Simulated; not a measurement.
# Nb2C: a listed cell, distorted in several ways

How do energy, forces, pressure and gap of Nb2C change under random distortions, distortions that keep the symmetry, other functionals? Each case is one self-consistent run.

Computed with an electronic-structure code (DFT PBE, scalar-relativistic, plane waves, PAW, unless a step's input says otherwise).

## Step 1: Starting point

It takes space group P-3m1 (No. 164, trigonal). Conventional cell: a = 3.148 Å, b = 3.148 Å, c = 4.996 Å, α = 90.00°, β = 90.00°, γ = 120.00°. Nb (site symmetry 3m) has 3 C at 2.21 Å as nearest neighbours. C (site symmetry -3m) is surrounded by 6 Nb at 2.21 Å.

As a file:

```
CELL_PARAMETERS angstrom
3.14837 0.00000 0.00000
-1.57419 2.72657 0.00000
0.00000 0.00000 4.99561
ATOMIC_POSITIONS crystal
Nb 0.66667 0.33333 0.74865
Nb 0.33333 0.66667 0.25135
C 0.00000 0.00000 0.00000
```

The structure comes from the Materials Project (structure only).

## Step 2: A distortion that keeps the symmetry

Against the listed cell: strain xx, yy, zz, yz, xz, xy = -3.6, -3.6, -0.6, +0.0, +0.0, +0.0 %; atoms moved by 0.06 Å root mean square, at most 0.07 Å.

File input.yaml:

```yaml
crystal:
  lattice:
    - [3.0336469082, 0.0, 0.0]
    - [-1.5168234541, 2.6272152886, 0.0]
    - [0.0, 0.0, 4.9634361851]
  atoms:
    - { symbol: Nb, position: [0.6666666667, 0.3333333333, 0.7339382301] }
    - { symbol: Nb, position: [0.3333333333, 0.6666666667, 0.2660617699] }
    - { symbol: C, position: [0.0, 0.0, 0.0] }
basis:
  ecutwfc: 420
kpoints:
  mp_grid: { grid: [15, 15, 8] }
hamiltonian:
  xc: pbe
scf:
  occupations: { method: gaussian, width: 0.1 }
output:
  forces: true
  stress: true
  eigenvalues: true
```

The log of the run, cut to the lines that bear on the results:

```text
Warning: RAYON_NUM_THREADS=1 ignored (pool sized by the plan → 1); use --threads N
[...]
Pseudopotentials: kind: paw
Pseudopotential: Nb, paw, valence charge 13, recommended cutoff 420 eV (normal), Nb.paw
Pseudopotential: C, paw, valence charge 4, recommended cutoff 420 eV (normal), C.paw
Functional definition: PBE
[...]
Crystal: 3 atoms, lattice volume = 39.559 Å³
Basis set: ecut = 420 eV, 761 PW (Γ), exchange–correlation on 48×48×72 points (8 copies of the dense FFT grid, shifted against one another)
Bands: 19, of which v1, the nominal top of the filled ones, is band 15 counted from 1 (14 counted from 0)
Symmetry: 12 space group operations
Space group: P-3m1 (ITA 164), of the structure as read, at distance tolerance 3.4e-5 Å
k-points: 192 of 1800
[...]
SCF iter   1: F=—  HF=-9356.717820 eV  |F-HF|=—  |Δ(HF+E_count)|=         —  Δρ=6.49e-3  dr2=1.54e-2  ethr=1.77e-3  ⟨swp⟩=5.2  Hψ=16260  notcnv=0
[...]
SCF iter   6: F=-9356.713987 eV  HF=-9356.713987 eV  |F-HF|=2.75e-8  |Δ(HF+E_count)|=   1.02e-7  Δρ=8.03e-6  dr2=4.14e-8  ethr=3.33e-10  ⟨swp⟩=3.0  Hψ=13704  notcnv=0
[...]
SCF converged after 6 iterations
Free energy (F): -9356.713987 eV
[...]
E sigma→0 (E₀):  -9356.709832 eV
Entropy (-TS):   -0.008311 eV (-2.770 meV/atom)
Fermi energy:    18.512518 eV
[...]
--- Forces (eV/Å), atoms counted from 1 ---
  atom   1  Nb     0.00000000     0.00000000     1.87075762
  atom   2  Nb     0.00000000    -0.00000000    -1.87075762
  atom   3  C     -0.00000000     0.00000000     0.00000000
[...]
--- Stress (GPa, compression-positive) ---
       19.022374       0.000000       0.000000
        0.000000      19.022374      -0.000000
        0.000000      -0.000000       6.871943
  P = ⅓ Tr σ = 14.9722 GPa (149.722 kbar)
--- Band table (eV; the first three rows and the last of 192) ---
  k-point 0: bands = ["-36.3406", "-36.1567", "-13.0065", "-12.0051", "-12.0051", "-11.8624", "-11.8624", "-11.8458", "6.6064", "12.6065", "15.5830", "15.5830", "16.3200", "18.2841", "18.6815", "18.6815", "19.6728", "19.6728", "20.1916"]
[...]
```

Run time: 3.4 s. Hardware: 1 thread of an x86-64 CPU, shared host; peak memory 0.42 GiB.

## Step 3: A distortion that keeps the symmetry

The change: strain xx, yy, zz, yz, xz, xy = +1.4, +1.4, -4.6, +0.0, +0.0, +0.0 %; atoms moved by 0.25 Å root mean square, at most 0.31 Å.

File input.yaml:

```yaml
crystal:
  lattice:
    - [3.1929546145, 0.0, 0.0]
    - [-1.5964773073, 2.7651798093, 0.0]
    - [0.0, 0.0, 4.7666092339]
  atoms:
    - { symbol: Nb, position: [0.6666666667, 0.3333333333, 0.6873570071] }
    - { symbol: Nb, position: [0.3333333333, 0.6666666667, 0.3126429929] }
    - { symbol: C, position: [0.0, 0.0, 0.0] }
basis:
  ecutwfc: 420
kpoints:
  mp_grid: { grid: [15, 15, 8] }
hamiltonian:
  xc: pbe
scf:
  occupations: { method: gaussian, width: 0.1 }
output:
  forces: true
  stress: true
  eigenvalues: true
  populations: true
```

The log of the run, cut to the lines that bear on the results:

```text
Warning: RAYON_NUM_THREADS=1 ignored (pool sized by the plan → 1); use --threads N
[...]
[... 4 set-up lines as earlier in the session ...]
[...]
Crystal: 3 atoms, lattice volume = 42.085 Å³
Basis set: ecut = 420 eV, 831 PW (Γ), exchange–correlation on 48×48×64 points (8 copies of the dense FFT grid, shifted against one another)
Bands: 19, of which v1, the nominal top of the filled ones, is band 15 counted from 1 (14 counted from 0)
[... 1 set-up line as earlier in the session ...]
Space group: P-3m1 (ITA 164), of the structure as read, at distance tolerance 3.5e-5 Å
k-points: 192 of 1800
[...]
SCF iter   1: F=—  HF=-9354.790289 eV  |F-HF|=—  |Δ(HF+E_count)|=         —  Δρ=9.03e-3  dr2=6.25e-2  ethr=1.77e-3  ⟨swp⟩=5.0  Hψ=16617  notcnv=0
[...]
SCF converged after 7 iterations
Free energy (F): -9354.778499 eV
[...]
E sigma→0 (E₀):  -9354.774291 eV
Entropy (-TS):   -0.008416 eV (-2.805 meV/atom)
Fermi energy:    17.166782 eV
[...]
--- Forces (eV/Å), atoms counted from 1 ---
  atom   1  Nb    -0.00000000     0.00000000     7.56565947
  atom   2  Nb     0.00000000    -0.00000000    -7.56565947
  atom   3  C     -0.00000000    -0.00000000    -0.00000000
[...]
--- Stress (GPa, compression-positive) ---
       -1.477501       0.000000      -0.000000
        0.000000      -1.477501      -0.000000
       -0.000000      -0.000000       8.968862
  P = ⅓ Tr σ = 2.0046 GPa (20.046 kbar)
--- Band table (eV; the first three rows and the last of 192) ---
  k-point 0: bands = ["-37.7337", "-37.2062", "-14.4183", "-13.6184", "-13.6184", "-13.0497", "-13.0497", "-12.9050", "5.8597", "12.0096", "15.1347", "15.2319", "15.2319", "16.0187", "16.0187", "17.6642", "17.6642", "17.6792", "19.2537"]
[...]
--- Löwdin populations: 3 sites ---
  site symbol       q [e]
     0     Nb     12.6895
     1     Nb     12.6895
     2      C      4.5149
  spilling = 0.003539 (of n_electrons = 30.000000)
```

It took 4.2 s on 1 thread of an x86-64 CPU, shared host; peak memory 0.42 GiB.

Per atom:

| atom | Löwdin electrons |
| --- | --- |
| Nb1 | 12.69 |
| Nb2 | 12.69 |
| C3 | 4.51 |

## Step 4: A random distortion, cell strained

What differs from the listed cell: strain xx, yy, zz, yz, xz, xy = -2.5, -2.9, +1.8, +1.4, -0.2, +1.6 %; atoms moved by 0.10 Å root mean square, at most 0.12 Å.

File input.yaml:

```yaml
crystal:
  lattice:
    - [3.0696328189, 0.04946095, -0.0060448774]
    - [-1.4919819703, 2.623915666, 0.0401310776]
    - [-0.0095915672, 0.0679902235, 5.0865779199]
  atoms:
    - { symbol: Nb, position: [0.6820649686, 0.3508278311, 0.7479454728] }
    - { symbol: Nb, position: [0.3025868574, 0.6598559156, 0.2347052873] }
    - { symbol: C, position: [0.0153463402, -0.0106874144, 0.0173492399] }
basis:
  ecutwfc: 420
kpoints:
  mp_grid: { grid: [14, 14, 8] }
hamiltonian:
  xc: pbe
scf:
  occupations: { method: gaussian, width: 0.1 }
output:
  forces: true
  stress: true
  eigenvalues: true
```

The log of the run, cut to the lines that bear on the results:

```text
Warning: RAYON_NUM_THREADS=1 ignored (pool sized by the plan → 1); use --threads N
[...]
[... 4 set-up lines as earlier in the session ...]
[...]
Crystal: 3 atoms, lattice volume = 41.337 Å³
Basis set: ecut = 420 eV, 791 PW (Γ), exchange–correlation on 48×48×72 points (8 copies of the dense FFT grid, shifted against one another)
Bands: 19, of which v1, the nominal top of the filled ones, is band 15 counted from 1 (14 counted from 0)
Symmetry: 1 space group operations
Space group: P1 (ITA 1), of the structure as read, at distance tolerance 3.5e-5 Å
k-points: 788 of 1568 (time reversal used)
[...]
SCF iter   1: F=—  HF=-9356.553027 eV  |F-HF|=—  |Δ(HF+E_count)|=         —  Δρ=7.37e-3  dr2=2.28e-2  ethr=1.77e-3  ⟨swp⟩=5.1  Hψ=67043  notcnv=0
[...]
SCF iter   6: F=-9356.547284 eV  HF=-9356.547284 eV  |F-HF|=9.15e-10  |Δ(HF+E_count)|=   4.64e-8  Δρ=4.51e-6  dr2=7.07e-9  ethr=3.33e-10  ⟨swp⟩=5.5  Hψ=59396  notcnv=0
[...]
SCF converged after 6 iterations
Free energy (F): -9356.547284 eV
[...]
E sigma→0 (E₀):  -9356.543979 eV
Entropy (-TS):   -0.006609 eV (-2.203 meV/atom)
Fermi energy:    17.551176 eV
[...]
--- Forces (eV/Å), atoms counted from 1 ---
  atom   1  Nb     0.11188770    -0.29526906    -0.13265781
  atom   2  Nb     2.21700459    -0.80167852     2.70222199
  atom   3  C     -2.32888753     1.09694979    -2.56954758
[...]
--- Stress (GPa, compression-positive) ---
       19.950106      -8.129911       8.807918
       -8.129911      15.454270      -2.416716
        8.807919      -2.416716       4.853365
  P = ⅓ Tr σ = 13.4192 GPa (134.192 kbar)
--- Band table (eV; the first three rows and the last of 788) ---
  k-point 0: bands = ["-37.3573", "-37.1918", "-13.9448", "-13.0839", "-13.0351", "-12.9548", "-12.9513", "-12.9266", "5.7182", "11.4613", "13.6856", "13.9416", "15.4406", "16.8121", "17.6487", "17.9469", "18.3156", "18.7965", "19.6598"]
[...]
```

It took 21 s on 1 thread of an x86-64 CPU, shared host; peak memory 0.86 GiB.

Sizes of the forces (eV/Å): Nb1 0.34, Nb2 3.59, C3 3.64.

## Step 5: A distortion that keeps the symmetry

Against the listed cell: strain xx, yy, zz, yz, xz, xy = +4.7, +4.7, -4.3, +0.0, +0.0, +0.0 %; atoms moved by 0.10 Å root mean square, at most 0.12 Å.

File input.yaml:

```yaml
crystal:
  lattice:
    - [3.2960638514, 0.0, 0.0]
    - [-1.6480319257, 2.8544750278, 0.0]
    - [0.0, 0.0, 4.7803471556]
  atoms:
    - { symbol: Nb, position: [0.6666666667, 0.3333333333, 0.7731645232] }
    - { symbol: Nb, position: [0.3333333333, 0.6666666667, 0.2268354768] }
    - { symbol: C, position: [0.0, 0.0, 0.0] }
basis:
  ecutwfc: 420
kpoints:
  mp_grid: { grid: [15, 15, 8] }
hamiltonian:
  xc: pbe
scf:
  occupations: { method: gaussian, width: 0.1 }
output:
  forces: true
  stress: true
  eigenvalues: true
```

The log of the run, cut to the lines that bear on the results:

```text
Warning: RAYON_NUM_THREADS=1 ignored (pool sized by the plan → 1); use --threads N
[...]
[... 4 set-up lines as earlier in the session ...]
[...]
Crystal: 3 atoms, lattice volume = 44.976 Å³
Basis set: ecut = 420 eV, 915 PW (Γ), exchange–correlation on 48×48×64 points (8 copies of the dense FFT grid, shifted against one another)
Bands: 19, of which v1, the nominal top of the filled ones, is band 15 counted from 1 (14 counted from 0)
[... 1 set-up line as earlier in the session ...]
Space group: P-3m1 (ITA 164), of the structure as read, at distance tolerance 3.6e-5 Å
k-points: 192 of 1800
[...]
SCF iter   1: F=—  HF=-9356.587116 eV  |F-HF|=—  |Δ(HF+E_count)|=         —  Δρ=7.76e-3  dr2=3.14e-2  ethr=1.77e-3  ⟨swp⟩=5.2  Hψ=16373  notcnv=0
[...]
SCF iter   7: F=-9356.581275 eV  HF=-9356.581275 eV  |F-HF|=3.57e-9  |Δ(HF+E_count)|=   9.23e-8  Δρ=2.66e-6  dr2=5.28e-9  ethr=3.33e-10  ⟨swp⟩=5.5  Hψ=15908  notcnv=0
[...]
SCF converged after 7 iterations
Free energy (F): -9356.581275 eV
[...]
E sigma→0 (E₀):  -9356.575919 eV
Entropy (-TS):   -0.010711 eV (-3.570 meV/atom)
Fermi energy:    15.729817 eV
[...]
--- Forces (eV/Å), atoms counted from 1 ---
  atom   1  Nb     0.00000000    -0.00000000    -1.39540979
  atom   2  Nb     0.00000000     0.00000000     1.39540979
  atom   3  C     -0.00000000     0.00000000     0.00000000
[...]
--- Stress (GPa, compression-positive) ---
       -8.624904       0.000000      -0.000000
        0.000000      -8.624904       0.000000
        0.000000       0.000000       7.945422
  P = ⅓ Tr σ = -3.1015 GPa (-31.015 kbar)
--- Band table (eV; the first three rows and the last of 192) ---
  k-point 0: bands = ["-39.1437", "-38.9552", "-15.6735", "-15.0442", "-15.0442", "-14.8516", "-14.8516", "-14.6743", "4.3877", "10.1853", "11.6201", "11.6201", "14.0418", "15.5195", "15.5195", "16.6992", "16.6992", "17.0382", "18.4003"]
[...]
```

Wall time 3.8 s (1 thread of an x86-64 CPU, shared host); peak memory 0.43 GiB.

(Continued in part 2 of 2.)
